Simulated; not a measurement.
A plane-wave DFT run (scalar-relativistic PAW potentials unless the input names others): input and command.

```yaml
crystal:
  lattice:
    - [-2.5799, 2.5799, 5.175]
    - [2.5799, -2.5799, 5.175]
    - [2.5799, 2.5799, -5.175]
  atoms:
    - { symbol: Si, position: [0.5, 0.5, 0.0] }
    - { symbol: Si, position: [0.25, 0.75, 0.5] }
    - { symbol: Si, position: [0.75, 0.25, 0.5] }
    - { symbol: Ni, position: [0.0, 0.0, 0.0] }
    - { symbol: P, position: [0.6386, 0.1242, 0.0] }
    - { symbol: P, position: [0.8758, 0.8758, 0.5144] }
    - { symbol: P, position: [0.1242, 0.6386, 0.0] }
    - { symbol: P, position: [0.3614, 0.3614, 0.4856] }
basis:
  ecutwfc: 420
kpoints:
  mp_grid: { grid: [1, 1, 1] }
hamiltonian:
  xc: pbe
  dispersion: d3bj
scf:
  occupations: { method: gaussian, width: 0.02 }
  max_iter: 100
output:
  forces: true
  eigenvalues: true
  stress: true
relax:
  adjacent_minimum: "off"
  f_tol: 0.02
  max_steps: 70
  cell: { stress_tol: 0.1 }
```

```bash
dft run input.yaml --threads 2 --pin off --max-ram 5120MiB --backend cpu --events-out ev --progress --plain --runs-dir out
```

Abridged log:
```
Basis set: ecut = 420 eV, 2705 PW (Γ), exchange–correlation on 90×90×90 points (8 copies of the dense FFT grid, shifted against one another)
Bands: 33, of which v1, the nominal top of the filled ones, is band 25 counted from 1 (24 counted from 0)
Symmetry: 8 space group operations
k-points: 1
SCF iter   1: F=—  HF=-10772.372363 eV  |F-HF|=—  |Δ(HF+E_count)|=         —  Δρ=4.52e-2  dr2=3.02e0  ethr=1.77e-3  ⟨swp⟩=8.0  Hψ=183  notcnv=0
SCF iter   2: F=—  HF=-10772.068674 eV  |F-HF|=—  |Δ(HF+E_count)|=   3.04e-1  Δρ=1.80e-2  dr2=5.75e-1  ethr=1.77e-3  ⟨swp⟩=2.0  Hψ=47  notcnv=0  defer=2
SCF iter   3: F=—  HF=-10772.003420 eV  |F-HF|=—  |Δ(HF+E_count)|=   6.53e-2  Δρ=3.77e-3  dr2=1.39e-2  ethr=1.15e-3  ⟨swp⟩=4.0  Hψ=58  notcnv=0  defer=2
SCF iter   4: F=—  HF=-10772.003903 eV  |F-HF|=—  |Δ(HF+E_count)|=   4.83e-4  Δρ=1.56e-3  dr2=4.25e-3  ethr=2.78e-5  ⟨swp⟩=4.0  Hψ=68  notcnv=0  defer=2
SCF iter   5: F=—  HF=-10772.003334 eV  |F-HF|=—  |Δ(HF+E_count)|=   5.68e-4  Δρ=3.88e-4  dr2=3.67e-4  ethr=8.50e-6  ⟨swp⟩=3.0  Hψ=53  notcnv=0  defer=2
SCF iter   6: F=—  HF=-10772.003342 eV  |F-HF|=—  |Δ(HF+E_count)|=   7.64e-6  Δρ=1.05e-4  dr2=1.69e-5  ethr=7.35e-7  ⟨swp⟩=2.0  Hψ=46  notcnv=0  defer=2
SCF iter   7: F=—  HF=-10772.003350 eV  |F-HF|=—  |Δ(HF+E_count)|=   7.88e-6  Δρ=6.89e-5  dr2=6.47e-6  ethr=3.38e-8  ⟨swp⟩=2.0  Hψ=50  notcnv=0  defer=2
SCF iter   8: F=—  HF=-10772.003350 eV  |F-HF|=—  |Δ(HF+E_count)|=   6.46e-9  Δρ=1.87e-5  dr2=4.06e-7  ethr=1.29e-8  ⟨swp⟩=2.0  Hψ=35  notcnv=0  defer=2
   ...
SCF iter   6: F=-10779.921446 eV  HF=-10779.921446 eV  |F-HF|=1.64e-11  |Δ(HF+E_count)|=  2.00e-11  Δρ=1.75e-7  dr2=3.25e-11  ethr=1.88e-12  ⟨swp⟩=3.0  Hψ=119  notcnv=0
SCF 15 converged in 6 iterations: F = -10779.921446 eV  dr2 = 3.25e-11
relax step  15: F+E_penalty+E_count = -10779.92144602 eV  Δ(F+E_penalty+E_count) = -6.258e-5 eV  max|allowed force component| = 3.373e-4 eV/Å  Δτ_max = 0.0007 Å  P = +0.002 GPa  Ω = 112.874 Å³  energy of the carried Pulay correction = -3.087e-5 eV  (6 SCF iters, dr2 threshold 1.62e-7 eV, accepted)
SCF iter   1: F=—  HF=-10779.921507 eV  |F-HF|=—  |Δ(HF+E_count)|=         —  Δρ=1.11e-6  dr2=8.93e-10  ethr=1.52e-7  ⟨swp⟩=4.0  Hψ=313  notcnv=0
SCF iter   2: F=—  HF=-10779.921446 eV  |F-HF|=—  |Δ(HF+E_count)|=   6.11e-5  Δρ=8.62e-7  dr2=4.68e-10  ethr=1.79e-12  ⟨swp⟩=5.0  Hψ=95  notcnv=0
SCF iter   3: F=-10779.921446 eV  HF=-10779.921446 eV  |F-HF|=1.07e-10  |Δ(HF+E_count)|=  8.19e-11  Δρ=4.08e-7  dr2=1.12e-10  ethr=1.00e-12  ⟨swp⟩=1.0  Hψ=33  notcnv=0
SCF iter   4: F=-10779.921446 eV  HF=-10779.921446 eV  |F-HF|=2.55e-11  |Δ(HF+E_count)|=  2.18e-11  Δρ=1.90e-7  dr2=2.79e-11  ethr=1.00e-12  ⟨swp⟩=1.0  Hψ=33  notcnv=0
SCF iter   5: F=-10779.921446 eV  HF=-10779.921446 eV  |F-HF|=3.64e-12  |Δ(HF+E_count)|=  3.64e-12  Δρ=2.82e-8  dr2=9.96e-13  ethr=1.00e-12  ⟨swp⟩=1.0  Hψ=33  notcnv=0
SCF iter   6: F=-10779.921446 eV  HF=-10779.921446 eV  |F-HF|=0.00e0  |Δ(HF+E_count)|=  3.64e-12  Δρ=1.38e-8  dr2=1.37e-13  ethr=1.00e-12  ⟨swp⟩=1.0  Hψ=33  notcnv=0
SCF iter   7: F=-10779.921446 eV  HF=-10779.921446 eV  |F-HF|=3.64e-12  |Δ(HF+E_count)|=  3.64e-12  Δρ=4.03e-9  dr2=1.38e-14  ethr=1.00e-12  ⟨swp⟩=3.0  Hψ=116  notcnv=0
SCF 16 converged in 7 iterations: F = -10779.921446 eV  dr2 = 1.38e-14
SCF converged after 7 iterations
Free energy (F): -10779.921446 eV
Harris-Foulkes:  -10779.921446 eV  (|F-HF|=3.64e-12)
Internal energy: -10779.898878 eV  (E = F + TS)
E sigma→0 (E₀):  -10779.910162 eV
Entropy (-TS):   -0.022568 eV (-2.821 meV/atom)
Fermi energy:    10.935609 eV
  E_disp       = -3.726852  (pairwise vdW)
--- Forces (eV/Å), atoms counted from 1 ---
  atom   1  Si     0.00000000     0.00000000     0.00000000
  atom   2  Si     0.00000000     0.00000000     0.00000000
  atom   3  Si     0.00000000     0.00000000     0.00000000
  atom   4  Ni     0.00000000     0.00000000     0.00000000
  atom   5  P      0.00000808    -0.00000808    -0.00033707
  atom   6  P     -0.00000808    -0.00000808     0.00033707
  atom   7  P     -0.00000808     0.00000808    -0.00033707
  atom   8  P      0.00000808     0.00000808     0.00033707
--- Stress (GPa, compression-positive) ---
        0.005842       0.000000       0.000000
        0.000000       0.005842       0.000000
        0.000000       0.000000      -0.003597
  P = ⅓ Tr σ = 0.0027 GPa (0.027 kbar)
--- Relaxed structure (14 steps of the walk, 13 accepted, 2 SCFs on fresh bases) ---
  F+E_penalty+E_count = -10779.92144602 eV   max|allowed force component| = 3.371e-4 eV/Å   (the final SCF, on the basis selected at the relaxed cell)
  cell:  # Å, volume = 112.8743 Å³
    - [-2.81041579, 2.81041579, 3.57267896]
    - [2.81041579, -2.81041579, 3.57267896]
    - [2.81041579, 2.81041579, -3.57267896]
  atoms:
    - { symbol: Si, position: [0.49999999, 0.49999999, 0.0] }
    - { symbol: Si, position: [0.25, 0.74999999, 0.49999999] }
    - { symbol: Si, position: [0.74999999, 0.25, 0.49999999] }
    - { symbol: Ni, position: [0.0, 0.0, 0.0] }
    - { symbol: P, position: [0.63521694, 0.08899428, 0.0] }
    - { symbol: P, position: [0.91100571, 0.91100571, 0.54622266] }
    - { symbol: P, position: [0.08899428, 0.63521694, 0.0] }
    - { symbol: P, position: [0.36478305, 0.36478305, 0.45377733] }
```

Question: Find the fault.

Answer: The fault is one k-point for a small cell (kpoints.mp_grid.grid: [8, 8, 8] → [1, 1, 1], the first being the value of the sound run). Setting it back cures it. The run converged all the same, with an energy at zero smearing 614 meV/atom below the reference's, a relaxed volume of 14.11 Å³/atom, pressure 0.00 GPa, largest force 0.000 eV/Å, no gap on the mesh, so convergence alone doesn't show that an input is right. A reference run from the same start on usual settings converged, and the end of its own relaxation has a relaxed volume of 17.11 Å³/atom, pressure 0.01 GPa, largest force 0.002 eV/Å, gap on the mesh 0.31 eV.

It took 9.8 s on 2 threads of Arm Neoverse V2, on a shared host, peak memory 0.35 GiB.